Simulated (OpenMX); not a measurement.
# Ga (P-1) in OpenMX: convergence with VNA

Aim: find how far VNA must go before the results for Ga settle, at LDA. This setting moves, with any that are tied to it; all else stays.

Everything below comes from runs of OpenMX 3.8.5. Logs are shortened: lines on timing, memory, paths and dates and some standing lists are left out, and cuts for length are marked.

## 1. The cell of the first run

The typed cell holds 2 atoms: a = 4.257 Å, b = 4.257 Å, c = 3.332 Å, α = 90.66°, β = 90.66°, γ = 142.09°.

This isn't the form of Ga at room conditions, which is orthorhombic.

The cell isn't the ideal one: atoms moved at random, drawn with an rms of 0.02 Å.

## 2. With VNA 1 3

Ga.dat

```
System.CurrrentDirectory             ./
System.Name                          Ga
DATA.PATH                            ./DFT_DATA13
level.of.stdout                      1
level.of.fileout                     0
Species.Number                       1
<Definition.of.Atomic.Species
  Ga  Ga7.0-s2p2d1           Ga_CA13
Definition.of.Atomic.Species>

Atoms.Number                         2
Atoms.SpeciesAndCoordinates.Unit     Ang
<Atoms.SpeciesAndCoordinates
    1  Ga    1.2920495311    2.9594734735    2.4788793946   6.500  6.500
    2  Ga    1.3554818840   -2.9639751005    0.8499644900   6.500  6.500
Atoms.SpeciesAndCoordinates>

Atoms.UnitVectors.Unit               Ang
<Atoms.UnitVectors
     1.3830000000   -4.0265000000    0.0000000000
     1.3830000000    4.0265000000    0.0000000000
    -0.1174474948    0.0000000000    3.3299294416
Atoms.UnitVectors>

scf.XcType                           LDA
scf.SpinPolarization                 off
scf.ElectronicTemperature            580.226
scf.energycutoff                     500.0
scf.maxIter                          100
scf.EigenvalueSolver                 band
scf.Kgrid                            7 7 7
scf.Mixing.Type                      rmm-diisk
scf.Init.Mixing.Weight               0.05
scf.Min.Mixing.Weight                0.001
scf.Max.Mixing.Weight                0.3
scf.Mixing.History                   25
scf.Mixing.StartPulay                8
scf.criterion                        1.0e-8
scf.stress.tensor                    on
MD.Type                              nomd
scf.BufferL.VNA                      1
scf.RadialF.VNA                      3
```

Potentials or basis: OpenMX 2013 LDA set, Ga7.0-s2p2d1, grid cutoff 500 Ry.

Run with:

```console
> openmx Ga.dat -nt 1 > Ga.std
```

Wall time 34 s (1 thread of Arm Neoverse V2, shared host); peak memory 0.48 GiB.

What came out:

```yaml
Free_energy: -4179.0358 eV
Pressure: -0.8 GPa
Largest_force: 0.162 eV/Å
Band_gap_on_the_k_mesh: none (metal or under the smearing width)
```

## 3. With VNA 2 4

Ga.dat, as its differences from that of step 2:

```diff
@@ -40,3 +40,3 @@
 MD.Type                              nomd
-scf.BufferL.VNA                      1
-scf.RadialF.VNA                      3
+scf.BufferL.VNA                      2
+scf.RadialF.VNA                      4
```

Potentials or basis: OpenMX 2013 LDA set, Ga7.0-s2p2d1, grid cutoff 500 Ry.

Run with:

```console
> openmx Ga.dat -nt 1 > Ga.std
```

Run time: 34 s. Hardware: 1 thread of Arm Neoverse V2, shared host; peak memory 0.51 GiB.

What came out:

* Free energy: -4178.9912 eV
* Pressure: -0.4 GPa
* Largest force: 0.155 eV/Å
* Band gap on the k mesh: none (metal or under the smearing width)

## 4. With VNA 3 6

Ga.dat, as its differences from that of step 3:

```diff
@@ -40,3 +40,3 @@
 MD.Type                              nomd
-scf.BufferL.VNA                      2
-scf.RadialF.VNA                      4
+scf.BufferL.VNA                      3
+scf.RadialF.VNA                      6
```

Run with:

```console
> openmx Ga.dat -nt 1 > Ga.std
```

It took 35 s on 1 thread of Arm Neoverse V2, shared host; peak memory 0.49 GiB.

Results:

```
Free energy            : -4178.9747 eV
Pressure               : -0.3 GPa
Largest force          : 0.144 eV/Å
Band gap on the k mesh : none (metal or under the smearing width)
```

## 5. With VNA 4 8

Ga.dat, as its differences from that of step 4:

```diff
@@ -40,3 +40,3 @@
 MD.Type                              nomd
-scf.BufferL.VNA                      3
-scf.RadialF.VNA                      6
+scf.BufferL.VNA                      4
+scf.RadialF.VNA                      8
```

Run with:

```console
> openmx Ga.dat -nt 1 > Ga.std
```

Wall time 36 s (1 thread of Arm Neoverse V2, shared host); peak memory 0.53 GiB.

Results:

| Item | Value |
| --- | --- |
| Free energy | -4178.9694 eV |
| Pressure | -0.2 GPa |
| Largest force | 0.140 eV/Å |
| Band gap on the k mesh | none (metal or under the smearing width) |

## 6. With VNA 5 10

Ga.dat, as its differences from that of step 5:

```diff
@@ -40,3 +40,3 @@
 MD.Type                              nomd
-scf.BufferL.VNA                      4
-scf.RadialF.VNA                      8
+scf.BufferL.VNA                      5
+scf.RadialF.VNA                      10
```

Potentials or basis: OpenMX 2013 LDA set, Ga7.0-s2p2d1, grid cutoff 500 Ry.

Run with:

```console
> openmx Ga.dat -nt 1 > Ga.std
```

Run time: 37 s. Hardware: 1 thread of Arm Neoverse V2, shared host; peak memory 0.54 GiB.

What came out:

```
Free energy            : -4178.9669 eV
Pressure               : -0.2 GPa
Largest force          : 0.140 eV/Å
Band gap on the k mesh : none (metal or under the smearing width)
```

## 7. With VNA 6 12

Ga.dat, as its differences from that of step 6:

```diff
@@ -40,3 +40,3 @@
 MD.Type                              nomd
-scf.BufferL.VNA                      5
-scf.RadialF.VNA                      10
+scf.BufferL.VNA                      6
+scf.RadialF.VNA                      12
```

Run with:

```console
> openmx Ga.dat -nt 1 > Ga.std
```

Wall time 40 s (1 thread of Arm Neoverse V2, shared host); peak memory 0.53 GiB.

Results:

```yaml
Free_energy: -4178.9671 eV
Pressure: -0.2 GPa
Largest_force: 0.140 eV/Å
Band_gap_on_the_k_mesh: none (metal or under the smearing width)
```

## 8. With VNA 6 16

Ga.dat, as its differences from that of step 7:

```diff
@@ -41,2 +41,2 @@
 scf.BufferL.VNA                      6
-scf.RadialF.VNA                      12
+scf.RadialF.VNA                      16
```

Potentials or basis: OpenMX 2013 LDA set, Ga7.0-s2p2d1, grid cutoff 500 Ry.

Run with:

```console
> openmx Ga.dat -nt 1 > Ga.std
```

Ga.out:

```text
Required cutoff energy (Ryd) for 3D-grids = 500.0000
      Used cutoff energy (Ryd) for 3D-grids = 495.2777, 495.2777, 504.7276
  Num. of grids of a-, b-, and c-axes = 35, 35, 45

  Num.Grid1.    35
  Num.Grid2.    35
  Num.Grid3.    45

  Cell_Volume =    250.271512234202 (Bohr^3)
  GridVol     =      0.004540072784 (Bohr^3)
  Cell vectors (bohr) of the grid cell (gtv)
    gtv_a =  0.074671172634, -0.217399476943,  0.000000000000
    gtv_b =  0.074671172634,  0.217399476943,  0.000000000000
    gtv_c = -0.004932079627,  0.000000000000,  0.139836760132
    |gtv_a| =  0.229865866535
    |gtv_b| =  0.229865866535
    |gtv_c| =  0.139923710977

***********************************************************

***********************************************************
                  SCF history at MD= 1
***********************************************************

   SCF=   1  NormRD=  1.000000000000  Uele= -15.855080919354
   SCF=   2  NormRD=  0.255203480942  Uele= -15.887288578137
   SCF=   3  NormRD=  0.240357091709  Uele= -15.916584352906
   SCF=   4  NormRD=  0.162495069080  Uele= -16.071162575226
   SCF=   5  NormRD=  0.110731595826  Uele= -16.174448859490
   SCF=   6  NormRD=  0.075942408607  Uele= -16.243617044196
   SCF=   7  NormRD=  0.052363603569  Uele= -16.290020871571
   SCF=   8  NormRD=  0.036273262632  Uele= -16.321200303696
   SCF=   9  NormRD=  0.002160836415  Uele= -16.386732460980
   SCF=  10  NormRD=  0.000462915850  Uele= -16.385936957154
   SCF=  11  NormRD=  0.000008923318  Uele= -16.385801180984
   SCF=  12  NormRD=  0.000002500712  Uele= -16.385794951679
   SCF=  13  NormRD=  0.000000315280  Uele= -16.385795465030
   SCF=  14  NormRD=  0.000000027227  Uele= -16.385795889466
   SCF=  15  NormRD=  0.000000001613  Uele= -16.385795930847
   SCF=  16  NormRD=  0.000000000077  Uele= -16.385795928364

***********************************************************
        Total energy (Hartree) at MD = 1
***********************************************************

  Uele.        -16.385795928364

  Ukin.        173.015810988736
  UH0.       -1671.247748759521
  UH1.           0.002211834176
  Una.         -36.641032681651
  Unl.        -123.755060244441
  Uxc0.        -15.486526869083
  Uxc1.        -15.486526869083
  Ucore.      1536.024881054943
  Uhub.          0.000000000000
  Ucs.           0.000000000000
  Uzs.           0.000000000000
  Uzo.           0.000000000000
  Uef.           0.000000000000
  UvdW           0.000000000000
  Utot.       -153.573991545925

  Note:
[... 19 lines left out ...]
  (see also PRB 72, 045121(2005) for the energy contributions)

  Chemical potential (Hartree)      -0.167657352786

***********************************************************
           Eigenvalues (Hartree) of SCF KS-eq.
***********************************************************

   Chemical Potential (Hatree) =  -0.16765735278577
   Number of States            =  26.00000000000002
   Eigenvalues
              Up-spin           Down-spin

   kloop=0
   k1=  -0.42857 k2=  -0.42857 k3=  -0.42857

    1   -0.72406052704439  -0.72406052704439
    2   -0.72310153926395  -0.72310153926395
    3   -0.72081866275275  -0.72081866275275
    4   -0.72027791694307  -0.72027791694307
    5   -0.71576577411750  -0.71576577411750
    6   -0.71556991782675  -0.71556991782675
[... 13 lines left out ...]
   20    0.83789783263429   0.83789783263429
   21    1.65982656854861   1.65982656854861
   [... 5 higher levels ...]

   kloop=1
   k1=  -0.42857 k2=  -0.42857 k3=  -0.28571

    1   -0.72503442157383  -0.72503442157383
    2   -0.72198147612045  -0.72198147612045
    3   -0.72023319142422  -0.72023319142422
    4   -0.71961216595975  -0.71961216595975
    5   -0.71668387483089  -0.71668387483089
    6   -0.71640706322593  -0.71640706322593
[... 13 lines left out ...]
   20    0.98398151253244   0.98398151253244
   21    1.78051420980880   1.78051420980880
   [... 5 higher levels ...]

   [... 169 further k-points ...]

   kloop=171
   k1=   0.00000 k2=  -0.00000 k3=   0.00000

    1   -0.72624121929363  -0.72624121929363
    2   -0.72602564242182  -0.72602564242182
    3   -0.72482652663013  -0.72482652663013
    4   -0.72452592556571  -0.72452592556571
    5   -0.71443070555248  -0.71443070555248
    6   -0.71345846009070  -0.71345846009070
[... 13 lines left out ...]
   20    1.51905957168501   1.51905957168501
   21    1.64782744345791   1.64782744345791
   [... 5 higher levels ...]

***********************************************************
                   Mulliken populations
***********************************************************

  Total spin moment (muB)   0.000000000

                    Up spin      Down spin     Sum           Diff
      1   Ga      6.500000000  6.500000000  13.000000000   0.000000000
      2   Ga      6.500000000  6.500000000  13.000000000   0.000000000

 Sum of MulP: up   =    13.00000 down          =    13.00000
              total=    26.00000 ideal(neutral)=    26.00000

  Decomposed Mulliken populations

    1   Ga          Up spin      Down spin     Sum           Diff
            multiple
  s           0    0.776230875  0.776230875   1.552461749   0.000000000
   sum over m      0.776230875  0.776230875   1.552461749   0.000000000
  s           1    0.016172653  0.016172653   0.032345306   0.000000000
   sum over m      0.016172653  0.016172653   0.032345306   0.000000000
   sum over m+mul  0.792403528  0.792403528   1.584807055   0.000000000
  px          0    0.244413019  0.244413019   0.488826037   0.000000000
  py          0    0.255440635  0.255440635   0.510881270   0.000000000
  pz          0    0.231971498  0.231971498   0.463942995   0.000000000
   sum over m      0.731825152  0.731825152   1.463650303   0.000000000
  px          1   -0.005264284 -0.005264284  -0.010528568   0.000000000
  py          1   -0.005468859 -0.005468859  -0.010937719   0.000000000
  pz          1   -0.006664058 -0.006664058  -0.013328117   0.000000000
   sum over m     -0.017397202 -0.017397202  -0.034794403   0.000000000
   sum over m+mul  0.714427950  0.714427950   1.428855900   0.000000000
  d3z^2-r^2   0    0.999252486  0.999252486   1.998504971   0.000000000
  dx^2-y^2    0    0.998214693  0.998214693   1.996429387   0.000000000
  dxy         0    0.998776293  0.998776293   1.997552586   0.000000000
  dxz         0    0.999008941  0.999008941   1.998017883   0.000000000
  dyz         0    0.997916109  0.997916109   1.995832218   0.000000000
   sum over m      4.993168522  4.993168522   9.986337044   0.000000000
   sum over m+mul  4.993168522  4.993168522   9.986337044   0.000000000

    2   Ga          Up spin      Down spin     Sum           Diff
            multiple
  s           0    0.776230875  0.776230875   1.552461749   0.000000000
   sum over m      0.776230875  0.776230875   1.552461749   0.000000000
  s           1    0.016172653  0.016172653   0.032345306   0.000000000
   sum over m      0.016172653  0.016172653   0.032345306   0.000000000
   sum over m+mul  0.792403528  0.792403528   1.584807055   0.000000000
  px          0    0.244413019  0.244413019   0.488826037   0.000000000
  py          0    0.255440635  0.255440635   0.510881270   0.000000000
  pz          0    0.231971498  0.231971498   0.463942995   0.000000000
   sum over m      0.731825152  0.731825152   1.463650303   0.000000000
  px          1   -0.005264284 -0.005264284  -0.010528568   0.000000000
  py          1   -0.005468859 -0.005468859  -0.010937719   0.000000000
  pz          1   -0.006664058 -0.006664058  -0.013328117   0.000000000
   sum over m     -0.017397202 -0.017397202  -0.034794403   0.000000000
   sum over m+mul  0.714427950  0.714427950   1.428855900   0.000000000
  d3z^2-r^2   0    0.999252486  0.999252486   1.998504971   0.000000000
  dx^2-y^2    0    0.998214693  0.998214693   1.996429387   0.000000000
  dxy         0    0.998776293  0.998776293   1.997552586   0.000000000
  dxz         0    0.999008941  0.999008941   1.998017883   0.000000000
  dyz         0    0.997916109  0.997916109   1.995832218   0.000000000
   sum over m      4.993168522  4.993168522   9.986337044   0.000000000
   sum over m+mul  4.993168522  4.993168522   9.986337044   0.000000000

***********************************************************
       xyz-coordinates (Ang) and forces (Hartree/Bohr)
***********************************************************

<coordinates.forces
  2
    1    Ga     1.29205   2.95947   2.47888  -0.000037938593 -0.001452974302  0.002309379764
    2    Ga     1.35548  -2.96398   0.84996   0.000037938593  0.001452974302 -0.002309379764
coordinates.forces>

***********************************************************
       Fractional coordinates of the final structure
***********************************************************

     1     Ga     0.13122799998836   0.86622699998836   0.74442399998990
     2     Ga     0.86894800001765   0.13283100001765   0.25525000000949
```

Wall time 42 s (1 thread of Arm Neoverse V2, shared host); peak memory 0.58 GiB.

Results:

```
Free energy            : -4178.9665 eV
Pressure               : -0.2 GPa
Largest force          : 0.140 eV/Å
Band gap on the k mesh : none (metal or under the smearing width)
```

## 9. Summary

```csv
VNA,"energy less the tightest run, at zero smearing (meV/atom)",pressure (GPa),largest force (eV/Å),SCF cycles,CPU time (s),peak memory (GiB)
1 3,-34.75,-0.83,0.162,16,34,0.48
2 4,-12.37,-0.43,0.155,16,34,0.51
3 6,-4.09,-0.27,0.144,16,35,0.49
4 8,-1.42,-0.22,0.140,16,36,0.53
5 10,-0.21,-0.20,0.140,16,37,0.54
6 12,-0.30,-0.20,0.140,16,40,0.53
6 16,0.00,-0.19,0.140,16,42,0.58
```

Against the tightest run, the energy stays within 1 meV/atom from 5 10 on; the pressure stays within 0.1 GPa from 3 6 on; the largest force stays within 0.005 eV/Å from 3 6 on. The tightest run that finished is the yardstick and may itself not be fully converged.

Caveats: the basis of atomic orbitals isn't converged, which shifts pressures, moduli and gaps.
